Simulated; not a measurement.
# Si (I4_1/amd): further runs

The runs below take Si through phonons, elastic constants, with LDA, PBE.

Everything below comes from runs of the program. Logs are shortened: lines on timing, memory, paths and dates and some standing lists are left out, and cuts for length are marked.

## Step 1: The structure

The structure is tetragonal, space group I4_1/amd (No. 141). The conventional cell has a = 4.743 Å, b = 4.743 Å, c = 2.659 Å, α = 90.00°, β = 90.00°, γ = 90.00°. Si (site symmetry -4m2) is surrounded by 6 Si at 2.46 to 2.66 Å.

This isn't the form of Si at room conditions, which is diamond.

## Step 2: Phonons, LDA

input.yaml

```yaml
crystal:
  lattice:
    - [-2.3713723045, 2.3713723045, 1.3292653899]
    - [2.3713723045, -2.3713723045, 1.3292653899]
    - [2.3713723045, 2.3713723045, -1.3292653899]
  atoms:
    - { symbol: Si, position: [0.5, 0.5, 0.0] }
    - { symbol: Si, position: [0.25, 0.75, 0.5] }
hamiltonian:
  xc: lda
  pseudopotentials: { kind: paw }
kpoints:
  mp_grid: { grid: [8, 8, 8] }
scf:
  occupations: { method: fermi_dirac, width: 0.05 }
phonons:
  method: dfpt
```

Potentials or basis: built-in PAW.

Launch:

```console
$ dft run input.yaml --threads 2 --pin off --max-ram 5632MiB --backend cpu --events-out ev --progress --plain --runs-dir out
```

Standard output:

```text
Warning: RAYON_NUM_THREADS=2 ignored (pool sized by the plan → 2); use --threads N
zone centre: on kpoints.mp_grid the ground state, and the responses unless they are solved on pairs of k-points, stand on 95 of the mesh's 512 k-points, reduced under 4 symmetry operations, with k and −k counted as one. Each operation leaves every solved displacement unchanged or reverses it
Engine: dft, x86_64-unknown-linux-gnu
Pseudopotentials: kind: paw
Pseudopotential: Si, paw, valence charge 4, recommended cutoff 420 eV (normal), Si.paw
Functional definition: SPW92
  exchange = slater_x
  correlation = pw_c
Crystal: 2 atoms, lattice volume = 29.900 Å³
Basis set: ecut = 420 eV, 581 PW (Γ), exchange–correlation on 64×64×64 points (8 copies of the dense FFT grid, shifted against one another)
Bands: 8, of which v1, the nominal top of the filled ones, is band 4 counted from 1 (3 counted from 0)
Symmetry: 16 space group operations
k-points: 95 of 512 (irreducible under 4 space group operations, time reversal used)
Non-local potential: Si, projectors of the file, l = 0: 2, l = 1: 2, l = 2: 2
PAW form: soft (Blöchl's): semilocal exchange-correlation on the pseudo side does not see the compensation charge
PAW frozen core: Si, regenerated for the run's functional, and the local potential with it (the file was generated under x = pbe(κ = 0.804, μ = 0.2195149727645171), c = pbe(β = 0.06672455060314922))
PAW one-centre angular grid: Si, 110 points (default); XC on 64 Gauss nodes
Initial density: superposition of atomic densities (neutral atoms: chi_scale 0, normalization atom), corrected by the library's trained network
Initial wavefunctions: pseudopotential atomic-orbital guess
Functional: x = slater, c = lda
SCF iter   1: F=—  HF=-1216.878377 eV  |F-HF|=—  |Δ(HF+E_count)|=         —  Δρ=4.93e-3  dr2=5.77e-3  ethr=1.77e-3  ⟨swp⟩=5.2  Hψ=6242  notcnv=0
preconditioner: auto → none  [metal: Δε(μ)=0.059 eV  Ē_g=10.168 eV  σ=0.050 eV  W_gap=0.27  n_scr=4 (ndim 8)  ℏωp=19.2 eV  f_vac=0.000  D(μ)=1.22/eV (n_scr^D=16)  sad-step TF]
SCF iter   2: F=—  HF=-1216.876644 eV  |F-HF|=—  |Δ(HF+E_count)|=   1.73e-3  Δρ=2.89e-3  dr2=2.07e-3  ethr=7.21e-5  ⟨swp⟩=1.0  Hψ=1520  notcnv=0
SCF iter   3: F=—  HF=-1216.875772 eV  |F-HF|=—  |Δ(HF+E_count)|=   8.72e-4  Δρ=1.30e-4  dr2=4.79e-6  ethr=2.59e-5  ⟨swp⟩=2.0  Hψ=1139  notcnv=0
SCF iter   4: F=—  HF=-1216.875767 eV  |F-HF|=—  |Δ(HF+E_count)|=   4.33e-6  Δρ=3.00e-5  dr2=2.86e-7  ethr=5.99e-8  ⟨swp⟩=2.3  Hψ=1100  notcnv=0
SCF iter   5: F=—  HF=-1216.875769 eV  |F-HF|=—  |Δ(HF+E_count)|=   1.31e-6  Δρ=4.91e-6  dr2=7.71e-9  ethr=3.57e-9  ⟨swp⟩=2.0  Hψ=1082  notcnv=0
SCF iter   6: F=-1216.875769 eV  HF=-1216.875769 eV  |F-HF|=2.27e-12  |Δ(HF+E_count)|=   3.48e-9  Δρ=2.46e-7  dr2=6.82e-12  ethr=1.00e-12  ⟨swp⟩=4.7  Hψ=3621  notcnv=0
SCF 1 converged in 6 iterations: F = -1216.875769 eV  dr2 = 6.82e-12
DFPT response loops at Γ: preconditioner auto → Kerker (q_TF=auto, 2.190 Å⁻¹) (partly filled bands, converged f_vac=0.000); β = 1.00, the filter's whole step (`scf.mixing.beta` (0.50) is not read by the response loops under this deck's `scf.mixing.preconditioner`; to damp them name `kerker` or `kerker_dos`, under which they read `scf.mixing.beta`, and type it under 1.00, their step now; both keys bind the ground state too); Broyden in place of MSR1
SCF converged after 6 iterations
Free energy (F): -1216.875769 eV
Harris-Foulkes:  -1216.875769 eV  (|F-HF|=2.27e-12)
Internal energy: -1216.866495 eV  (E = F + TS)
E sigma→0 (E₀):  -1216.871132 eV
Entropy (-TS):   -0.009274 eV (-4.637 meV/atom)
Fermi energy:    9.770767 eV
--- Per-component energies (eV) ---
  E_band       = 33.975924
  E_kinetic    = 83.109921
  E_local      = -5.650356  (includes V_loc(G=0)·N_el)
  E_nonlocal   = 53.394361
  E_hartree    = 2.417479
  E_xc         = -111.403968
  E_vxc        = -96.555400  (∫ρ·V_xc dr)
  E_paw        = -971.629872  (= ΣΔE_a)
  E_vpaw       = -5.157570  (= ΣTr[D̂ρ^β])
  E_aug_tail   = 0.000012  (compensation charges beyond the density's cutoff)
  E_ewald      = -267.272733
  E_core_change = 0.168661  (= ΣΔE_core)
  E_smearing   = -0.009274  (= −TS)
  E_closure    = 0.000000  (closes the sum)
  Σ components = -1216.875769   (vs F -1216.875769, Δ=0.00e0)
--- Band table (eV; the first three rows and the last of 95) ---
  k-point 0: bands = ["-4.1313", "7.3069", "7.3069", "7.9392", "11.3235", "17.2331", "18.7267", "18.7598"]
  k-point 1: bands = ["-3.9321", "5.2030", "7.4860", "9.2447", "12.6181", "15.6580", "17.7168", "18.5135"]
  k-point 2: bands = ["-3.3360", "2.8485", "8.0223", "10.1378", "13.5861", "15.4976", "15.8849", "18.1127"]
  k-point 94: bands = ["1.4828", "1.4828", "2.9092", "2.9092", "15.2205", "15.2205", "22.8619", "22.8619"]
--- Phonons (Γ-DFPT): 2 representative perturbations + reference, on 95 of 512 k-points (Σ response iterations 5) ---
  k mesh reduced under 4 symmetry operations, with k and −k counted as one. Each operation leaves every solved displacement unchanged or reverses it
  ASR residual: 3.971e-5 → 0.000e0 eV/Å²; symmetrization residual: 2.842e-14 eV/Å²
  ASR residual per site (eV/Å²): 3.97e-5 3.97e-5
  Γ frequencies (cm⁻¹): 0.00 0.00 0.00 78.64 282.74 282.74
  non-analytic LO–TO correction: not included (Born effective charges unavailable; polar crystals: no LO–TO splitting at Γ)
```

Run time: 2.1 s. Hardware: 2 threads of Intel Xeon Platinum 8488C (Sapphire Rapids), shared host; peak memory 0.43 GiB.

What came out:

| Property | Result |
| --- | --- |
| Free energy | -1216.8758 eV |
| Band gap on the k mesh | none (metal or under the smearing width) |
| Highest phonon frequency at Γ | 283 cm⁻¹ |

Phonon frequencies in cm⁻¹ (negative: imaginary):
| q point | frequencies |
| --- | --- |
| (0.000, 0.000, 0.000) | 0 0 0 79 283 283 |

Caveat: the PAW data sets come from PBE, with cores solved anew for the run's functional, which leaves a small shift of forces and pressure.

## Step 3: Elastic constants, LDA

input.yaml, as its differences from that of step 2:

```diff
@@ -15,3 +15,7 @@
   occupations: { method: fermi_dirac, width: 0.05 }
-phonons:
-  method: dfpt
+output:
+  forces: true
+  stress: true
+elastic:
+  mode: relaxed_ion
+  stencil: two_point
```

Potentials or basis: built-in PAW.

Launch:

```console
$ dft run input.yaml --threads 2 --pin off --max-ram 5632MiB --backend cpu --events-out ev --progress --plain --runs-dir out
```

Run time: 11 s. Hardware: 2 threads of Intel Xeon Platinum 8488C (Sapphire Rapids), shared host; peak memory 0.36 GiB.

It converged, with:

| Quantity | Value |
| --- | --- |
| Free energy | -1216.8758 eV |
| Pressure | -0.6 GPa |
| Band gap on the k mesh | none (metal or under the smearing width) |
| Voigt bulk modulus | 114 GPa |

Stress tensor (GPa, compression positive):
```
-1.05  0.00  0.00
 0.00 -1.05  0.00
 0.00  0.00  0.21
```

Levels at points of the mesh, in eV from the Fermi level:
```csv
k point,band 1,band 2,band 3,band 4,band 5,band 6,band 7,band 8
"(0.00, 0.00, 0.00)",-13.90,-2.46,-2.46,-1.83,1.55,7.46,8.96,8.99
"(0.00, 0.00, -0.50)",-10.75,-10.75,0.38,0.38,2.70,2.70,8.01,8.01
"(0.00, -0.50, 0.00)",-7.79,-6.91,-2.13,-1.86,-1.56,1.04,4.50,5.48
"(-0.50, -0.50, -0.50)",-8.29,-8.29,-6.86,-6.86,5.45,5.45,13.09,13.09
```

Elastic tensor in Voigt notation (GPa, in the Cartesian axes of the cell as first typed):
```
 97 256  23   0   0   0
256  97  23   0   0   0
 24  24 227   0   0   0
  0   0   0 -49   0   0
  0   0   0   0 -49   0
  0   0   0   0   0  51
```

Caveat: the elastic tensor has a negative eigenvalue, so either the cell is unstable as it stands or the mesh is too thin; the PAW data sets come from PBE, with cores solved anew for the run's functional, which leaves a small shift of forces and pressure.

## Step 4: Phonons, PBE

input.yaml, as its differences from that of step 3:

```diff
@@ -9,3 +9,3 @@
 hamiltonian:
-  xc: lda
+  xc: pbe
   pseudopotentials: { kind: paw }
@@ -15,7 +15,3 @@
   occupations: { method: fermi_dirac, width: 0.05 }
-output:
-  forces: true
-  stress: true
-elastic:
-  mode: relaxed_ion
-  stencil: two_point
+phonons:
+  method: dfpt
```

Potentials or basis: built-in PAW.

Launch:

```console
$ dft run input.yaml --threads 2 --pin off --max-ram 5632MiB --backend cpu --events-out ev --progress --plain --runs-dir out
```

Standard output:

```text
Warning: RAYON_NUM_THREADS=2 ignored (pool sized by the plan → 2); use --threads N
zone centre: on kpoints.mp_grid the ground state, and the responses unless they are solved on pairs of k-points, stand on 95 of the mesh's 512 k-points, reduced under 4 symmetry operations, with k and −k counted as one. Each operation leaves every solved displacement unchanged or reverses it
Engine: dft, x86_64-unknown-linux-gnu
Pseudopotentials: kind: paw
Pseudopotential: Si, paw, valence charge 4, recommended cutoff 420 eV (normal), Si.paw
Functional definition: PBE
  parameter kappa = 0.804
  parameter beta = 0.06672455060314922
  exchange = pbe_x(kappa = kappa, mu = beta*pi^2/3)
  correlation = pbe_c(beta = beta)
Crystal: 2 atoms, lattice volume = 29.900 Å³
Basis set: ecut = 420 eV, 581 PW (Γ), exchange–correlation on 64×64×64 points (8 copies of the dense FFT grid, shifted against one another)
Bands: 8, of which v1, the nominal top of the filled ones, is band 4 counted from 1 (3 counted from 0)
Symmetry: 16 space group operations
k-points: 95 of 512 (irreducible under 4 space group operations, time reversal used)
Non-local potential: Si, projectors of the file, l = 0: 2, l = 1: 2, l = 2: 2
[... 25 lines left out ...]
  E_local      = -3.161784  (includes V_loc(G=0)·N_el)
  E_nonlocal   = 51.248606
  E_hartree    = 2.318569
  E_xc         = -111.925970
  E_vxc        = -95.588782  (∫ρ·V_xc dr)
  E_paw        = -1024.939414  (= ΣΔE_a)
  E_vpaw       = -4.382296  (= ΣTr[D̂ρ^β])
  E_aug_tail   = 0.000013  (compensation charges beyond the density's cutoff)
  E_ewald      = -267.272733
  E_smearing   = -0.009102  (= −TS)
  E_closure    = 0.000000  (closes the sum)
  Σ components = -1271.029870   (vs F -1271.029870, Δ=0.00e0)
--- Band table (eV; the first three rows and the last of 95) ---
  k-point 0: bands = ["-3.9699", "7.4891", "7.4891", "8.1997", "11.4872", "17.4575", "19.0728", "19.0787"]
  k-point 1: bands = ["-3.7701", "5.3989", "7.6690", "9.4789", "12.7962", "15.8831", "17.9920", "18.8477"]
  k-point 2: bands = ["-3.1723", "3.0339", "8.2078", "10.3650", "13.7996", "15.6958", "16.1355", "18.4292"]
  k-point 94: bands = ["1.6775", "1.6775", "3.0698", "3.0698", "15.4535", "15.4535", "23.2848", "23.2848"]
--- Phonons (Γ-DFPT): 2 representative perturbations + reference, on 95 of 512 k-points (Σ response iterations 4) ---
  k mesh reduced under 4 symmetry operations, with k and −k counted as one. Each operation leaves every solved displacement unchanged or reverses it
  ASR residual: 4.773e-5 → 0.000e0 eV/Å²; symmetrization residual: 2.753e-14 eV/Å²
  ASR residual per site (eV/Å²): 4.77e-5 4.77e-5
  Γ frequencies (cm⁻¹): 0.00 0.00 0.00 76.06 296.81 296.81
  non-analytic LO–TO correction: not included (Born effective charges unavailable; polar crystals: no LO–TO splitting at Γ)
```

Run time: 2.2 s. Hardware: 2 threads of Intel Xeon Platinum 8488C (Sapphire Rapids), shared host; peak memory 0.46 GiB.

Results:

```
Free energy                   : -1271.0299 eV
Band gap on the k mesh        : none (metal or under the smearing width)
Highest phonon frequency at Γ : 297 cm⁻¹
```

Levels at points of the mesh, in eV from the Fermi level:
```tsv
k point	band 1	band 2	band 3	band 4	band 5	band 6	band 7	band 8
(0.00, 0.00, 0.00)	-13.95	-2.49	-2.49	-1.78	1.51	7.48	9.09	9.10
(0.00, 0.00, -0.50)	-10.78	-10.78	0.37	0.37	2.72	2.72	8.10	8.10
(0.00, -0.50, 0.00)	-7.80	-6.94	-2.15	-1.88	-1.53	1.00	4.56	5.49
(0.00, -0.50, -0.50)	-7.80	-6.94	-2.15	-1.88	-1.53	1.00	4.56	5.49
(-0.50, -0.50, -0.50)	-8.30	-8.30	-6.91	-6.91	5.47	5.47	13.31	13.31
```

Phonon frequencies in cm⁻¹ (negative: imaginary):
```tsv
q point	frequencies
(0.000, 0.000, 0.000)	0 0 0 76 297 297
```

## Step 5: Elastic constants, PBE

input.yaml, as its differences from that of step 4:

```diff
@@ -15,3 +15,7 @@
   occupations: { method: fermi_dirac, width: 0.05 }
-phonons:
-  method: dfpt
+output:
+  forces: true
+  stress: true
+elastic:
+  mode: clamped_ion
+  stencil: two_point
```

Launch:

```console
$ dft run input.yaml --threads 2 --pin off --max-ram 5632MiB --backend cpu --events-out ev --progress --plain --runs-dir out
```

Wall time 4.8 s (2 threads of Intel Xeon Platinum 8488C (Sapphire Rapids), shared host); peak memory 0.39 GiB.

It converged, with:

| Property | Result |
| --- | --- |
| Free energy | -1271.0299 eV |
| Pressure | 3.5 GPa |
| Band gap on the k mesh | none (metal or under the smearing width) |
| Voigt bulk modulus | 123 GPa |

Stress tensor (GPa, compression positive):
```
3.21 0.00 0.00
0.00 3.21 0.00
0.00 0.00 3.94
```

Levels at points of the mesh, in eV from the Fermi level:
```csv
k point,band 1,band 2,band 3,band 4,band 5,band 6,band 7,band 8
"(0.00, 0.00, 0.00)",-13.95,-2.49,-2.49,-1.78,1.51,7.48,9.09,9.10
"(0.00, 0.00, -0.50)",-10.78,-10.78,0.37,0.37,2.72,2.72,8.10,8.10
"(0.00, -0.50, 0.00)",-7.80,-6.94,-2.15,-1.88,-1.53,1.00,4.56,5.49
"(-0.50, -0.50, -0.50)",-8.30,-8.30,-6.91,-6.91,5.47,5.47,13.31,13.31
```

Elastic tensor in Voigt notation (GPa, ions clamped, in the Cartesian axes of the cell as first typed):
```
268 106  30   0   0   0
106 268  30   0   0   0
 31  31 236   0   0   0
  0   0   0 -41   0   0
  0   0   0   0 -41   0
  0   0   0   0   0  49
```

Caveat: the cell is more than 3 GPa from zero pressure, which shifts response properties; the elastic tensor has a negative eigenvalue, so either the cell is unstable as it stands or the mesh is too thin.

## Step 6: The runs side by side

```csv
task,level,atoms under strain,gap on the mesh (eV),pressure (GPa)
phonons,LDA,-,none,-
elastic constants,LDA,relaxed,none,-0.6
phonons,PBE,-,none,-
elastic constants,PBE,clamped,none,3.5
```

Alike in all rows: potentials or basis built-in PAW; no spin polarisation; cell as given; k mesh 8 × 8 × 8; cutoff (eV) 420; smearing fermi-dirac 0.05 eV.

Every run on the cell as given and a fine mesh finds a metal.

Caveats: the PAW data sets come from PBE, with cores solved anew for the run's functional, which leaves a small shift of forces and pressure (some runs); the elastic tensor has a negative eigenvalue, so either the cell is unstable as it stands or the mesh is too thin (some runs); the cell is more than 3 GPa from zero pressure, which shifts response properties (some runs).

Absolute energies hang on the potentials; compare differences alone.
